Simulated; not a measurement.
## Two states of GdSi2Ag2

```xyz
10
Lattice="0.0000 0.0000 10.8409 -4.2021 4.2021 0.0000 2.1011 2.1011 -5.4205" Properties=species:S:1:pos:R:3 pbc="T T T"
Si    0.0000    0.0000    4.0653
Si   -2.1011    2.1011    9.4858
Si   -2.1011    2.1011    1.3551
Si    0.0000    0.0000    6.7756
Ag   -2.1011    4.2021   -2.7102
Ag    0.0000    2.1011    2.7102
Ag    0.0000    2.1011   -2.7102
Ag   -2.1011    4.2021    2.7102
Gd    0.0000    0.0000    0.0000
Gd   -2.1011    2.1011    5.4205
```

Level: PBE; 420 eV; 4×3×8 Γ-centred mesh; gaussian occupations (width 0.0208 eV); the program, fixed geometry.

State A: Gd9 up, Gd10 down (collinear spin). State B: Gd9 up, Gd10 up (collinear spin).

Which state is lower, and how do they differ?

They are level within 1 meV an atom.

```
state  free energy (meV/atom)  largest moment in a small sphere (μB)  net moment (μB/cell)  gap on mesh (eV)  pressure (GPa)  largest force (eV/Å)
    A                     0.8                                   6.96                  0.00             metal             1.3                  2.52
    B                     0.0                                   6.96                 13.90             metal             1.3                  2.51
```

Origin: a database entry at a rescaled volume. Caveats: forces this large suggest misplaced atoms in the database entry; the k mesh is coarse if the cell is a metal; atoms or cell far from equilibrium; f shells without a U or exact exchange are poorly placed.

Of two timed runs behind this (inputs of 10 atoms), the shorter took 2.2 min of wall time and the longer 2.3 min, on 2 threads (processor not recorded). Launch command: `dft run input.yaml --threads 2 --pin off --max-ram 5120MiB --backend cpu --events-out ev --progress --plain --runs-dir out`. The program was a development build.
